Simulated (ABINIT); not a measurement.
# Li2O (Fm-3m) in ABINIT: notebook

Aim: see how the results for Li2O move with the level of theory and the settings. Levels: LDA, r2SCAN, PBEsol. Tasks: single point.

Everything below comes from runs of ABINIT 10.8.3 (patched build). Logs are shortened: lines on timing, memory, paths and dates and some standing lists are left out, and cuts for length are marked. The log counts tension as positive stress, the text compression.

### 1 The crystal as given

The structure is cubic, space group Fm-3m (No. 225). The conventional cell has a = 4.654 Å, b = 4.654 Å, c = 4.654 Å, α = 90.00°, β = 90.00°, γ = 90.00°. O (site symmetry m-3m) has 8 Li at 2.02 Å as nearest neighbours. Li (site symmetry -43m) is surrounded by 4 O at 2.02 Å.

The cell comes from a database or a generator and needn't be the stable form of this composition.

### 2 Single point, LDA

File run.abi:

```
# Pseudopotentials
pp_dirpath "./"
pseudos "O.LDA_PW-JTH.xml, Li.LDA_PW-JTH.xml"

# Structure
acell 3*1.0 Angstrom
rprim
     0.0000000000     2.3268543819     2.3268543819
     2.3268543819     0.0000000000     2.3268543819
     2.3268543819     2.3268543819     0.0000000000
ntypat 2
znucl 8 3
natom 3
typat 1 2 2
xred
     0.0000000000     0.0000000000     0.0000000000
     0.2500000000     0.2500000000     0.2500000000
     0.7500000000     0.7500000000     0.7500000000

# Plane-wave basis
ecut 625.861884 eV
pawecutdg 45.0

# k points
kptopt 1
ngkpt 13 13 13
nshiftk 1
shiftk 0.0 0.0 0.0

# Exchange and correlation
ixc 7

# Bands and occupations
nband 10
occopt 3
tsmear 0.00183747

# SCF cycle
nstep 100
tolvrs 1.0e-9

# Output
iomode 3
prtwf 0
prtden 0
prteig 0
prtebands 0
```

Potentials or basis: JTH PAW LDA v2.0.

Started as:

```bash
$ abinit run.abi > log 2>&1
```

run.abo:

```text
.Version 10.8.3 of ABINIT
 Symmetries : space group Fm -3 m (#225); Bravais cF (face-center cubic)
================================================================================
 Values of the parameters that define the memory need of the present run
     intxc =       0    ionmov =       0      iscf =      17    lmnmax =       9
     lnmax =       5     mgfft =      30  mpssoang =       2    mqgrid =    3001
     natom =       3  nloc_mem =       2    nspden =       1   nspinor =       1
    nsppol =       1      nsym =      48    n1xccc =       1    ntypat =       2
    occopt =       3   xclevel =       1
       mpw =         914          nfft =       27000          nkpt =          84
 PAW method is used; the additional fine FFT grid is defined by:
   mgfftf=        40    nfftf =     64000
================================================================================
================================================================================

--------------------------------------------------------------------------------
------------- Echo of variables that govern the present computation ------------
--------------------------------------------------------------------------------
 -outvars: echo values of preprocessed input variables --------
            acell      1.8897261259E+00  1.8897261259E+00  1.8897261259E+00 Bohr
              amu      1.59994000E+01  6.94100000E+00
             ecut      2.30000000E+01 Hartree
                       outvar_i_n : Printing only first  50 k-points.
              ixc           7
                       outvar_i_n : Printing only first  50 k-points.
         kptrlatt       13    0    0      0   13    0      0    0   13
          kptrlen      8.08400220E+01
            natom           3
            nband          10
            ngfft          30      30      30
          ngfftdg          40      40      40
             nkpt          84
            nstep         100
             nsym          48
           ntypat           2
                       prtocc : prtvol=0, do not print more k-points.
           occopt           3
        pawecutdg      4.50000000E+01 Hartree
           prtden           0
        prtebands           0
           prteig           0
            prtwf           0
            rprim      0.0000000000E+00  2.3268543819E+00  2.3268543819E+00
                       2.3268543819E+00  0.0000000000E+00  2.3268543819E+00
                       2.3268543819E+00  2.3268543819E+00  0.0000000000E+00
          spgroup         225
           tolvrs      1.00000000E-09
           tsmear      1.83747000E-03 Hartree
            typat      1  2  2
           useylm           1
                       outvars : Printing only first  50 k-points.
           xangst      0.0000000000E+00  0.0000000000E+00  0.0000000000E+00
                       1.1634271910E+00  1.1634271910E+00  1.1634271910E+00
                       3.4902815728E+00  3.4902815728E+00  3.4902815728E+00
            xcart      0.0000000000E+00  0.0000000000E+00  0.0000000000E+00
                       2.1985587583E+00  2.1985587583E+00  2.1985587583E+00
[... 153 lines left out ...]
    2      0.00000000000000    -0.00000000000000    -0.00000000000000
    3     -0.00000000000000     0.00000000000000     0.00000000000000
 frms,max,avg= 5.0821389E-31 9.1695428E-31   0.000E+00  0.000E+00  0.000E+00 h/b

 cartesian forces (eV/Angstrom) at end:
    1     -0.00000000000000     0.00000000000000     0.00000000000000
    2      0.00000000000000    -0.00000000000000    -0.00000000000000
    3     -0.00000000000000     0.00000000000000     0.00000000000000
 frms,max,avg= 2.6133409E-29 4.7151685E-29   0.000E+00  0.000E+00  0.000E+00 e/A
 length scales=  1.889726125908  1.889726125908  1.889726125908 bohr
              =  1.000000000000  1.000000000000  1.000000000000 angstroms
 Fermi (or HOMO) energy (hartree) =   0.09285   Average Vxc (hartree)=  -0.36139
 Eigenvalues (hartree) for nkpt=  84  k points:
 kpt#   1, nband= 10, wtk=  0.00046, kpt=  0.0000  0.0000  0.0000 (reduced coord)
  -1.55062   -1.53793   -0.56428   -0.00950   -0.00950   -0.00950    0.17631    0.41122
   0.41122    0.41122
      occupation numbers for kpt#   1
   2.00000    2.00000    2.00000    2.00000    2.00000    2.00000    0.00000    0.00000
   0.00000    0.00000
 prteigrs : prtvol=0 or 1, do not print more k-points.

--- !EnergyTerms
iteration_state     : {dtset: 1, }
comment             : Components of total free energy in Hartree
kinetic             :  1.08013559672879E+01
hartree             :  7.01044275114338E+00
xc                  : -4.22064331048602E+00
Ewald energy        : -1.84744399336794E+01
psp_core            :  1.17201104242128E+00
local_psp           : -2.03820547871800E+01
PAW spherical_terms : -7.00843250637200E+00
internal            : -3.11017607768649E+01
'-kT*entropy'       :  9.39955099535304E-16
total_energy        : -3.11017607768649E+01
total_energy_eV     : -8.46322025429373E+02
...

--- !EnergyTermsDC
iteration_state     : {dtset: 1, }
comment             : '"Double-counting" decomposition of free energy'
band_energy         : -7.61617590175197E+00
Ewald energy        : -1.84744399336794E+01
psp_core            :  1.17201104242128E+00
xc_dc               : -5.70652563145705E+00
PAW spherical_terms : -4.76630517474095E-01
internal            : -3.11017609419413E+01
'-kT*entropy'       :  9.39955099535304E-16
total_energy_dc     : -3.11017609419413E+01
total_energy_dc_eV  : -8.46322029921330E+02
...

--- !EnergyTermsWithPAWCore
iteration_state     : {dtset: 1, }
comment             : 'Components of total free energy, including PAW core contributions'
Total energy        : -8.97697710052534E+01
Total energy DC     : -8.97697711703298E+01
Total energy (eV)   : -2.44275991203722E+03
Total energy DC (eV): -2.44275991652917E+03
...

 Cartesian components of stress tensor (hartree/bohr^3)
  sigma(1 1)=  2.71916652E-04  sigma(3 2)=  0.00000000E+00
  sigma(2 2)=  2.71916652E-04  sigma(3 1)=  0.00000000E+00
  sigma(3 3)=  2.71916652E-04  sigma(2 1)=  0.00000000E+00

-Cartesian components of stress tensor (GPa)         [Pressure= -8.0001E+00 GPa]
- sigma(1 1)=  8.00006411E+00  sigma(3 2)=  0.00000000E+00
- sigma(2 2)=  8.00006411E+00  sigma(3 1)=  0.00000000E+00
- sigma(3 3)=  8.00006411E+00  sigma(2 1)=  0.00000000E+00

== END DATASET(S) ==============================================================
================================================================================

 -outvars: echo values of variables after computation  --------
            acell      1.8897261259E+00  1.8897261259E+00  1.8897261259E+00 Bohr
           etotal     -3.1101760942E+01
            fcart     -5.7807987378E-31  2.5913925377E-31  2.5913925377E-31
                       9.1695428255E-31 -2.7907304252E-31 -7.5748397255E-31
                      -3.3887440877E-31  1.9933788751E-32  4.9834471878E-31
            rprim      0.0000000000E+00  2.3268543819E+00  2.3268543819E+00
                       2.3268543819E+00  0.0000000000E+00  2.3268543819E+00
                       2.3268543819E+00  2.3268543819E+00  0.0000000000E+00
           strten      2.7191665218E-04  2.7191665218E-04  2.7191665218E-04
                       0.0000000000E+00  0.0000000000E+00  0.0000000000E+00
           xangst      0.0000000000E+00  0.0000000000E+00  0.0000000000E+00
                       1.1634271910E+00  1.1634271910E+00  1.1634271910E+00
                       3.4902815728E+00  3.4902815728E+00  3.4902815728E+00
             xred      0.0000000000E+00  0.0000000000E+00  0.0000000000E+00
                       2.5000000000E-01  2.5000000000E-01  2.5000000000E-01
                       7.5000000000E-01  7.5000000000E-01  7.5000000000E-01
 Calculation completed.
```

Wall time 25 s (1 thread of Arm Neoverse V1, shared host); peak memory 0.11 GiB.

What came out:

| Property | Result |
| --- | --- |
| Free energy | -846.3220 eV |
| Pressure | -8.0 GPa |
| Band gap on the k mesh | 4.80 eV, indirect (least direct gap 5.06 eV) |
| Valence electrons inside the program's atomic spheres | O 4.50; Li 2.13 |

Caveat: an odd mesh through Γ misses points on the zone boundary, where band edges often lie.

### 3 Single point, r2SCAN

File run.abi:

```
# Pseudopotentials
pp_dirpath "./"
pseudos "O.GGA_PBE-JTH.xml, Li.GGA_PBE-JTH.xml"

# Structure
acell 6.2184632232 6.2184632232 6.2184632232
rprim
     0.0000000000     0.7071067812     0.7071067812
     0.7071067812     0.0000000000     0.7071067812
     0.7071067812     0.7071067812     0.0000000000
ntypat 2
znucl 8 3
natom 3
typat 1 2 2
xred
     0.0000000000     0.0000000000     0.0000000000
     0.2500000000     0.2500000000     0.2500000000
     0.7500000000     0.7500000000     0.7500000000

# Plane-wave basis
ecut 761.918815 eV
pawecutdg 50.0

# k points
kptopt 1
ngkpt 8 8 8
nshiftk 1
shiftk 0.0 0.0 0.0

# Exchange and correlation
ixc -497498
usekden 1
pawxcdev 0

# Bands and occupations
nband 10
occopt 3
tsmear 0.05 eV

# SCF cycle
nstep 100
tolvrs 1.0e-7

# Output
iomode 3
prtwf 0
prtden 0
prteig 0
prtebands 0
enunit 1
```

Potentials or basis: JTH PAW PBE v2.0.

Started as:

```bash
$ abinit run.abi > log 2>&1
```

It took 44 s on 1 thread of Arm Neoverse V1, shared host; peak memory 0.11 GiB.

Results (log left out):

```
Free energy                                           : -846.3992 eV
Pressure                                              : -4.1 GPa
Band gap on the k mesh                                : 5.65 eV, indirect (least direct gap 5.79 eV)
Valence electrons inside the program's atomic spheres : O 4.54; Li 2.12
```

Levels at points of the mesh, in eV from the valence-band top:
```csv
k point,band 4,band 5,band 6,band 7,band 8,band 9
"(0.00, 0.00, 0.00)",0.00,0.00,0.00,5.79,12.91,12.91
"(0.50, 0.00, 0.00)",-2.71,-0.43,-0.43,9.91,10.48,12.92
"(0.50, 0.50, 0.00)",-1.60,-1.34,-1.34,5.65,14.49,14.49
```

Caveat: totals of a meta-GGA on PAW files have another zero than those of a GGA; the PAW data sets were made with another functional, which shifts forces and pressure a little.

### 4 Single point, PBEsol

File run.abi:

```
# Pseudopotentials
pp_dirpath "./"
pseudos "O.GGA_PBE-JTH.xml, Li.GGA_PBE-JTH.xml"

# Structure
acell 3*1.0
rprim
     0.0000000000     4.3971175137     4.3971175137
     4.3971175137     0.0000000000     4.3971175137
     4.3971175137     4.3971175137     0.0000000000
ntypat 2
znucl 8 3
natom 3
typat 1 2 2
xred
     0.0000000000     0.0000000000     0.0000000000
     0.2500000000     0.2500000000     0.2500000000
     0.7500000000     0.7500000000     0.7500000000

# Plane-wave basis
ecut 23.0
pawecutdg 45.0

# k points
kptopt 1
ngkpt 6 6 6
nshiftk 1
shiftk 0.0 0.0 0.0

# Exchange and correlation
ixc -116133

# Bands and occupations
nband 10
occopt 3
tsmear 0.05 eV

# SCF cycle
nstep 100
tolvrs 1.0e-9

# Output
iomode 3
prtwf 0
prtden 0
prteig 0
prtebands 0
prtvol 2
```

Started as:

```bash
$ abinit run.abi > log 2>&1
```

Run time: 15 s. Hardware: 1 thread of Arm Neoverse V1, shared host; peak memory 0.11 GiB.

Results (log left out):

```
Free energy                                           : -847.3854 eV
Pressure                                              : -4.0 GPa
Band gap on the k mesh                                : 4.78 eV, indirect (least direct gap 4.98 eV)
Valence electrons inside the program's atomic spheres : O 4.51; Li 2.13
```

Levels at points of the mesh, in eV from the valence-band top:
| k point | band 2 | band 3 | band 4 | band 5 | band 6 | band 7 | band 8 | band 9 | band 10 |
| --- | --- | --- | --- | --- | --- | --- | --- | --- | --- |
| (0.00, 0.00, 0.00) | -42.00 | -15.32 | 0.00 | 0.00 | 0.00 | 4.98 | 11.67 | 11.67 | 11.67 |
| (0.50, 0.00, 0.00) | -42.15 | -15.11 | -2.76 | -0.44 | -0.44 | 8.95 | 9.49 | 11.82 | 11.82 |
| (0.50, 0.50, 0.00) | -42.10 | -15.06 | -1.60 | -1.38 | -1.38 | 4.78 | 13.22 | 13.22 | 14.34 |

Caveat: the PAW data sets were made with another functional, which shifts forces and pressure a little.

### 5 The runs side by side

| level | potentials or basis | k mesh | cutoff (eV) | fine-grid cutoff | gap on the mesh (eV) | pressure (GPa) |
| --- | --- | --- | --- | --- | --- | --- |
| LDA | JTH PAW LDA v2.0 | 13 × 13 × 13 | 626 | 1224.51 eV | 4.80 | -8.0 |
| r2SCAN | JTH PAW PBE v2.0 | 8 × 8 × 8 | 762 | 1360.57 eV | 5.65 | -4.1 |
| PBEsol | JTH PAW PBE v2.0 | 6 × 6 × 6 | 626 | 1224.51 eV | 4.78 | -4.0 |

Alike in all rows: task single point; no spin polarisation; cell as given; smearing fermi-dirac 0.05 eV.

Caveats: the PAW data sets were made with another functional, which shifts forces and pressure a little (some runs); an odd mesh through Γ misses points on the zone boundary, where band edges often lie (some runs); totals of a meta-GGA on PAW files have another zero than those of a GGA (some runs).

Total energies depend on the potentials used, so only differences within one code and one set of settings carry meaning.
